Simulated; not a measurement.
# CuO (Cccm): further runs

The runs below take CuO through band structure, single point, equation of state, with LDA, r2SCAN.

Program: an electronic-structure code. These are calculated values, not measurements. Logs are shortened: lines on timing, memory, paths and dates and some standing lists are left out, and cuts for length are marked.

## (1) Starting point

It takes space group Cccm (No. 66, orthorhombic). Conventional cell: a = 3.982 Å, b = 4.307 Å, c = 5.156 Å, α = 90.00°, β = 90.00°, γ = 90.00°. Cu (site symmetry 2/m) has 4 O at 1.95 Å as nearest neighbours. O (site symmetry 222) is surrounded by 4 Cu at 1.95 Å.

Measurements of this composition are mostly on another form, of space group No. 15.

## (2) Band structure, LDA

The input, input.yaml:

```yaml
crystal:
  lattice:
    - [1.990968, -2.15355, 0.0]
    - [1.990968, 2.15355, 0.0]
    - [0.0, 0.0, 5.155928]
  atoms:
    - { symbol: Cu, position: [0.5, 0.0, 0.0] }
    - { symbol: Cu, position: [0.0, 0.5, 0.5] }
    - { symbol: O, position: [0.5, 0.5, 0.25] }
    - { symbol: O, position: [0.5, 0.5, 0.75] }
hamiltonian:
  xc: lda
  pseudopotentials: { kind: paw }
kpoints:
  mp_grid: { grid: [9, 9, 5] }
  band_path:
    path:
      - [[0.0, 0.0, 0.0], [0.463677429, 0.463677429, 0.0], [0.0, 0.5, 0.0], [0.0, 0.5, 0.5], [0.463677429, 0.463677429, 0.5], [0.0, 0.0, 0.5], [0.0, 0.0, 0.0], [-0.5, 0.5, 0.0], [-0.463677429, 0.536322571, 0.0], [-0.463677429, 0.536322571, 0.5], [-0.5, 0.5, 0.5], [-0.5, 0.5, 0.0]]
      - [[0.0, 0.0, 0.5], [-0.5, 0.5, 0.5]]
    npoints: 14
scf:
  occupations: { method: fermi_dirac, width: 0.05 }
  n_extra_bands: 10
output:
  forces: true
  stress: true
  eigenvalues: true
  fatbands: true
```

Potentials or basis: built-in PAW.

Run with:

```sh
$ dft run input.yaml --threads 2 --pin off --max-ram 5632MiB --backend cpu --events-out ev --progress --plain --runs-dir out
```

The log of the run:

```text
Warning: RAYON_NUM_THREADS=2 ignored (pool sized by the plan → 2); use --threads N
scf.n_extra_bands = 10 over 25 filled bands (N_el = 50.0): the run solves 35 bands
Engine: dft, aarch64-unknown-linux-gnu
Pseudopotentials: kind: paw
Pseudopotential: Cu, paw, valence charge 19, recommended cutoff 420 eV (normal), Cu.paw
Pseudopotential: O, paw, valence charge 6, recommended cutoff 420 eV (normal), O.paw
Functional definition: SPW92
  exchange = slater_x
  correlation = pw_c
Crystal: 4 atoms, lattice volume = 44.214 Å³
Basis set: ecut = 420 eV, 841 PW (Γ)
Bands: 35, of which v1, the nominal top of the filled ones, is band 25 counted from 1 (24 counted from 0)
Symmetry: 8 space group operations
Space group: Cccm (ITA 66), of the structure as read, at distance tolerance 3.5e-5 Å
k-points: 75 of 405
Non-local potential: Cu, projectors of the file, l = 0: 3, l = 1: 2, l = 2: 3, l = 3: 1
Non-local potential: O, projectors of the file, l = 0: 2, l = 1: 2, l = 2: 1
PAW form: soft (Blöchl's): semilocal exchange-correlation on the pseudo side does not see the compensation charge
PAW frozen core: Cu, regenerated for the run's functional, and the local potential with it (the file was generated under x = pbe(κ = 0.804, μ = 0.2195149727645171), c = pbe(β = 0.06672455060314922))
PAW frozen core: O, regenerated for the run's functional, and the local potential with it (the file was generated under x = pbe(κ = 0.804, μ = 0.2195149727645171), c = pbe(β = 0.06672455060314922))
PAW one-centre angular grid: Cu, 590 points (default); XC on 64 Gauss nodes
PAW one-centre angular grid: O, 110 points (default); XC on 64 Gauss nodes
Initial density: superposition of atomic densities (neutral atoms: chi_scale 0, normalization atom), corrected by the library's trained network
Initial wavefunctions: pseudopotential atomic-orbital guess
Functional: x = slater, c = lda
SCF iter   1: F=—  HF=-14219.261001 eV  |F-HF|=—  |Δ(HF+E_count)|=         —  Δρ=2.32e-2  dr2=1.63e-1  ethr=1.77e-3  ⟨swp⟩=5.3  Hψ=9964  notcnv=0  defer=14
preconditioner: auto → LDOS  [metal: Δε(μ)=0.033 eV  Ē_g=15.046 eV  σ=0.050 eV  W_gap=0.16  n_scr=16 (ndim 8)  ℏωp=32.6 eV  f_vac=0.043  D(μ)=2.19/eV (n_scr^D=18)  β→1.0]
SCF iter   2: F=—  HF=-14219.320837 eV  |F-HF|=—  |Δ(HF+E_count)|=   5.98e-2  Δρ=3.68e-2  dr2=3.13e-1  ethr=3.27e-4  ⟨swp⟩=2.5  Hψ=5721  notcnv=0  defer=217  recentre
SCF iter   3: F=—  HF=-14219.212585 eV  |F-HF|=—  |Δ(HF+E_count)|=   1.08e-1  Δρ=5.04e-3  dr2=9.94e-3  ethr=3.27e-4  ⟨swp⟩=2.3  Hψ=4691  notcnv=0  defer=217
SCF iter   4: F=—  HF=-14219.210176 eV  |F-HF|=—  |Δ(HF+E_count)|=   2.41e-3  Δρ=2.18e-3  dr2=1.41e-3  ethr=1.99e-5  ⟨swp⟩=2.8  Hψ=4546  notcnv=0  defer=217
SCF iter   5: F=—  HF=-14219.209936 eV  |F-HF|=—  |Δ(HF+E_count)|=   2.41e-4  Δρ=6.06e-4  dr2=1.00e-4  ethr=2.81e-6  ⟨swp⟩=1.4  Hψ=2655  notcnv=0  defer=217
SCF iter   6: F=—  HF=-14219.209918 eV  |F-HF|=—  |Δ(HF+E_count)|=   1.80e-5  Δρ=3.20e-5  dr2=2.18e-7  ethr=2.01e-7  ⟨swp⟩=2.0  Hψ=2992  notcnv=0  defer=217
SCF iter   7: F=—  HF=-14219.209919 eV  |F-HF|=—  |Δ(HF+E_count)|=   1.19e-6  Δρ=6.42e-6  dr2=1.20e-8  ethr=2.00e-10  ⟨swp⟩=8.0  Hψ=12891  notcnv=0
SCF iter   8: F=-14219.209919 eV  HF=-14219.209919 eV  |F-HF|=1.42e-10  |Δ(HF+E_count)|=   2.09e-9  Δρ=6.86e-7  dr2=9.16e-11  ethr=2.40e-11  ⟨swp⟩=2.0  Hψ=7171  notcnv=0
SCF 1 converged in 8 iterations: F = -14219.209919 eV  dr2 = 9.16e-11
NSCF: frozen V_eff on 170 k-points
SCF converged after 8 iterations
Free energy (F): -14219.209919 eV
Harris-Foulkes:  -14219.209919 eV  (|F-HF|=1.42e-10)
Internal energy: -14219.190600 eV  (E = F + TS)
E sigma→0 (E₀):  -14219.200259 eV
Entropy (-TS):   -0.019319 eV (-4.830 meV/atom)
Fermi energy:    10.405848 eV
--- Per-component energies (eV) ---
  E_band       = -938.954851
  E_kinetic    = 939.096467
  E_local      = -10140.847072  (includes V_loc(G=0)·N_el)
  E_nonlocal   = 887.111206
  E_hartree    = 4377.767465
  E_xc         = -319.460655
  E_vxc        = -412.668661  (∫ρ·V_xc dr)
  E_paw        = -3475.052904  (= ΣΔE_a)
  E_vpaw       = -967.188412  (= ΣTr[D̂ρ^β])
  E_aug_tail   = 0.005546  (compensation charges beyond the density's cutoff)
  E_ewald      = -6488.903815
  E_core_change = 1.093163  (= ΣΔE_core)
  E_smearing   = -0.019319  (= −TS)
  E_closure    = -0.000000  (closes the sum)
  Σ components = -14219.209919   (vs F -14219.209919, Δ=0.00e0)
--- Forces (eV/Å), atoms counted from 1 ---
  atom   1  Cu     0.00000000     0.00000000     0.00000000
  atom   2  Cu     0.00000000     0.00000000     0.00000000
  atom   3  O      0.00000000     0.00000000    -0.00000000
  atom   4  O      0.00000000     0.00000000     0.00000000
  max |Σ_I F_I| component: 2.52e-29 eV/Å
--- Stress (GPa, compression-positive) ---
       -9.653227      -0.000000       0.000000
       -0.000000     -11.960046      -0.000000
        0.000000      -0.000000     -14.994918
  P = ⅓ Tr σ = -12.2027 GPa (-122.027 kbar)
--- Band table (eV; the first three rows and the last of 75) ---
  k-point 0: bands = ["-101.4266", "-101.4262", "-59.3657", "-59.3654", "-59.3267", "-59.3208", "-59.0250", "-59.0246", "-9.1090", "-7.7359", "2.2298", "4.8897", "5.0540", "6.6928", "6.9869", "6.9956", "7.1382", "7.4456", "7.9202", "8.0180", "8.0769", "8.0815", "8.1516", "8.5511", "11.0145", "11.1970", "11.8184", "16.4458", "17.6107", "23.5704", "24.6740", "24.7850", "25.0280", "25.6217", "26.1425"]
  k-point 1: bands = ["-101.4266", "-101.4263", "-59.3657", "-59.3655", "-59.3261", "-59.3214", "-59.0250", "-59.0247", "-8.9999", "-7.8964", "2.6249", "4.9155", "5.0514", "6.5129", "6.8083", "6.8108", "6.8932", "7.1374", "8.0329", "8.0900", "8.1432", "8.3151", "8.3896", "8.4568", "10.8541", "11.0191", "12.3339", "15.5230", "18.8641", "23.6934", "24.4164", "24.8873", "24.9328", "25.6705", "25.7560"]
  k-point 2: bands = ["-101.4265", "-101.4264", "-59.3656", "-59.3655", "-59.3247", "-59.3228", "-59.0249", "-59.0248", "-8.6968", "-8.2796", "3.6866", "4.9770", "5.0313", "5.1288", "6.5997", "6.6050", "6.9771", "7.1003", "8.1040", "8.1138", "8.1229", "8.2597", "8.7921", "8.8433", "10.5599", "10.6432", "13.3431", "14.4080", "20.8338", "22.8731", "24.0865", "24.8117", "25.2059", "25.2470", "25.8841"]
  k-point 74: bands = ["-101.4253", "-101.4253", "-59.3773", "-59.3764", "-59.3219", "-59.3214", "-59.0338", "-59.0333", "-7.7873", "-7.6303", "4.1422", "4.5237", "4.5851", "4.9611", "5.0667", "5.2671", "7.4582", "7.7007", "8.0968", "8.1232", "8.4237", "8.4359", "8.9958", "9.0378", "9.5870", "10.3408", "13.9051", "15.0879", "20.2168", "20.4747", "21.9101", "22.3558", "24.8095", "25.0667", "26.4973"]
```

Wall time 7.5 s (2 threads of Arm Neoverse V2, shared host); peak memory 0.36 GiB.

What came out:

| Item | Value |
| --- | --- |
| Free energy | -14219.2099 eV |
| Pressure | -12.2 GPa |
| Band gap on the k mesh | none (metal or under the smearing width) |

Stress tensor (GPa, compression positive):
```
 -9.65   0.00   0.00
  0.00 -11.96   0.00
  0.00   0.00 -14.99
```

Levels at the corners of the path, in eV from the Fermi level:
```csv
point,band 21,band 22,band 23,band 24,band 25,band 26,band 27,band 28,band 29,band 30
Γ,-2.33,-2.32,-2.25,-1.85,0.61,0.79,1.41,6.04,7.20,13.16
X,-2.29,-2.28,-1.57,-1.20,-1.18,1.13,2.25,6.90,9.03,10.34
S,-2.21,-1.83,-1.52,-1.46,0.24,0.48,3.56,5.85,6.31,10.89
R,-2.31,-2.29,-1.96,-1.78,-0.13,0.70,4.24,5.82,8.05,8.58
A,-1.88,-1.88,-1.39,-1.39,-0.48,-0.48,4.01,4.01,9.94,9.94
Z,-2.23,-2.23,-1.50,-1.50,0.13,0.13,3.47,3.47,11.47,11.47
Γ,-2.33,-2.32,-2.25,-1.85,0.61,0.79,1.41,6.04,7.20,13.16
Y,-2.31,-2.28,-1.60,-1.17,-1.11,1.15,2.09,7.12,9.00,10.17
X1,-2.29,-2.28,-1.57,-1.20,-1.18,1.13,2.25,6.90,9.03,10.34
A1,-1.88,-1.88,-1.39,-1.39,-0.48,-0.48,4.01,4.01,9.94,9.94
T,-1.86,-1.86,-1.36,-1.36,-0.49,-0.49,3.96,3.96,9.92,9.92
Y,-2.31,-2.28,-1.60,-1.17,-1.11,1.15,2.09,7.12,9.00,10.17
Z,-2.23,-2.23,-1.50,-1.50,0.13,0.13,3.47,3.47,11.47,11.47
T,-1.86,-1.86,-1.36,-1.36,-0.49,-0.49,3.96,3.96,9.92,9.92
```

Caveat: the pressure holds a Pulay correction of +0.9 GPa for the finite cutoff; the run has no spin polarisation; semilocal functionals often make such compounds metallic where correlation or magnetic order opens a gap, which also shifts bond lengths; the PAW data sets come from PBE, with cores solved anew for the run's functional, which leaves a small shift of forces and pressure. With open d or f shells a metallic result of LDA can be an artefact of self-interaction; +U or a hybrid may open a gap.

## (3) Single point, LDA, 10.39 Å³/atom (volume scaled by 0.94)

The input, input.yaml:

```yaml
crystal:
  lattice:
    - [1.9503245957, -2.1095876644, 0.0]
    - [1.9503245957, 2.1095876644, 0.0]
    - [0.0, 0.0, 5.0506754463]
  atoms:
    - { symbol: Cu, position: [0.5, 0.0, 0.0] }
    - { symbol: Cu, position: [0.0, 0.5, 0.5] }
    - { symbol: O, position: [0.5, 0.5, 0.25] }
    - { symbol: O, position: [0.5, 0.5, 0.75] }
hamiltonian:
  xc: lda
  pseudopotentials: { kind: paw }
kpoints:
  mp_grid: { grid: [9, 9, 5] }
scf:
  occupations: { method: fermi_dirac, width: 0.05 }
output:
  forces: true
  stress: true
  eigenvalues: true
```

Potentials or basis: built-in PAW.

Run with:

```sh
$ dft run input.yaml --threads 2 --pin off --max-ram 5632MiB --backend cpu --events-out ev --progress --plain --runs-dir out
```

Wall time 2.2 s (2 threads of Arm Neoverse V2, shared host); peak memory 0.35 GiB.

It converged, with:

```
Free energy            : -14219.3359 eV
Pressure               : -2.4 GPa
Band gap on the k mesh : none (metal or under the smearing width)
```

Caveat: the pressure holds a Pulay correction of +0.9 GPa for the finite cutoff; the run has no spin polarisation; semilocal functionals often make such compounds metallic where correlation or magnetic order opens a gap, which also shifts bond lengths; the PAW data sets come from PBE, with cores solved anew for the run's functional, which leaves a small shift of forces and pressure.

[end of part 1 of 2]
